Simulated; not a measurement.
## Cs₂O: do the settings matter for the field gradients?

This input was run with an electronic-structure code:

```yaml
crystal:
  lattice:
    - [2.1279991083, 1.228600858, 6.33]
    - [-2.1279991083, 1.228600858, 6.33]
    - [0.0, -2.457201716, 6.33]
  atoms:
    - { symbol: Cs, position: [0.2557876718, 0.2557876718, 0.2557876718] }
    - { symbol: Cs, position: [0.7442123282, 0.7442123282, 0.7442123282] }
    - { symbol: O, position: [0.0, 0.0, 0.0] }
kpoints:
  mp_grid: { grid: [5, 5, 5], shift: [0.5, 0.5, 0.5] }
scf:
  occupations: { method: fermi_dirac, width: 0.02 }
hamiltonian:
  xc: lda
  pseudopotentials: { kind: paw, frozen_core: stored }
output:
  forces: true
  stress: true
  populations: true
  efg: { quadrupole_moments_barn: { Cs: -0.00343, O: -0.02558 } }
basis:
  ecutwfc: "200 eV"
```

```sh
dft run input.yaml --threads 1 --pin off --max-ram 3072MiB --backend cpu --events-out ev --progress --plain --runs-dir out
```

It converged. Of its output the block on the nuclei alone is shown, without the SCF iterations, energies, forces and stress (one atom of each set):

```
--- PAW observables at the nuclei: V_zz in 10²¹ V/m², potentials from the cell's mean, atoms counted from 1 ---
  atom   1  Cs V_zz =    +7.344524   η = 0.0000   by run symmetry: allowed   C_q = -0.6091 MHz
            electrostatic potential = -9376.149482 V   contact ρ = none
  atom   3  O  V_zz =    +0.221113   η = 0.0000   by run symmetry: allowed   C_q = -0.1368 MHz
            electrostatic potential = -616.756461 V   contact ρ = none
```

(1) Can these gradients be trusted, and how do they compare with a run on standard settings?

Results:

(1) Not as converged values. Against the standard input the change is `kpoints.mp_grid.shift`: not typed → [0.5, 0.5, 0.5]; `hamiltonian.xc`: pbe → lda; `basis.ecutwfc`: not typed → 200 eV. A site carries the number of its first atom; V_zz in 10²¹ V/m².

```
site  atom  V_zz standard  η standard  V_zz here  η here
  Cs     1           6.83        0.00       7.34    0.00
   O     3           0.30        0.00       0.22    0.00
```

The largest change of V_zz is on Cs, from 6.83 to 7.34. In per cent, |V_zz| changes by +8 on Cs (all sites that start above 0.5). At these positions, which the reference run relaxed to, the changed run has forces up to 0.3 eV/Å, so its atoms aren't at their own equilibrium. New warnings: cutoff below recommended, pseudo functional mismatch. In the changed run the cutoff of 200 eV lies below the one recommended for these PAW files, so its values aren't converged ones.

On the reference run: Without spin–orbit coupling (the program notes it for Cs) the gradients can shift by some per cent, and by up to a factor of two, as the program warns.

Timing: of two timed runs behind this (inputs of 3 atoms), the shorter took 1 s of wall time and the longer 5.1 s, on one thread of Intel Xeon Platinum 8375C (Ice Lake). The hosts were shared, and the program was a development build.
